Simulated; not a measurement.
**NbRh: moving Nb off its site**

NbRh, P4/mmm, a = 2.842 Å, c = 3.809 Å (as given, not relaxed at this level: -0.7 GPa). The structure is a COD entry; whether it is the stable form wasn't checked. The program: PBEsol, PAW, 420 eV, Γ-centred 16×16×12 mesh on 2 atoms, Gaussian smearing 0.15 eV; no spin polarisation.

```
CELL_PARAMETERS angstrom
2.84200 0.00000 0.00000
0.00000 2.84200 0.00000
0.00000 0.00000 3.80900
ATOMIC_POSITIONS crystal
Nb 0.00000 0.00000 0.00000
Rh 0.50000 0.50000 0.50000
```

Atom 1 (Nb) moves by x along the unit vector (0.000, 1.000, 0.000), with its periodic images; all else is held. y is the free energy of the cell over the start, F the force along the path summed over the moved atoms. Symmetry makes y even in x.

| x (Å) | y (meV) | F (eV/Å) |
| --- | --- | --- |
| -0.3000 | ? | ? |
| -0.1500 | 48.7 | 0.65 |
| 0.0000 | 0.0 | 0.00 |
| 0.0375 | 3.0 | -0.16 |
| 0.0750 | 12.1 | -0.32 |
| 0.1125 | 27.3 | -0.49 |
| 0.1875 | 76.3 | -0.82 |
| 0.2250 | 110.0 | -0.98 |
| 0.2625 | 149.9 | -1.14 |

Question: Fit y = c2 x² + c4 x⁴ to the energies of the other rows, give the force constant, and predict energy and force of the missing row.

Answer: Least squares on the rows shown. y = 2160.9 x² + 218.58 x⁴. The force constant is 2 c2 = 4.32 eV/Å² (for all images moving together, not for a lone atom). The force −dy/dx at the missing row is 1.32 eV/Å (computed 1.31). At x = -0.3000 the fit asked for gives 196.3 meV. The run gave 195.9 meV, so the fit is 0.4 meV too high, a small miss on the scale of the series.

Timing: 9 of the runs behind this (PBEsol single point; inputs of 2 atoms) needed 7.9 to 23 s of wall time each (median 16 s), on one thread of Intel Xeon Platinum 8488C (Sapphire Rapids). Launch command: `dft run input.yaml --threads 1 --pin off --max-ram 2560MiB --backend cpu --events-out ev --progress --plain --runs-dir out`. The hosts were shared, so the times are rough. The program was a development build.
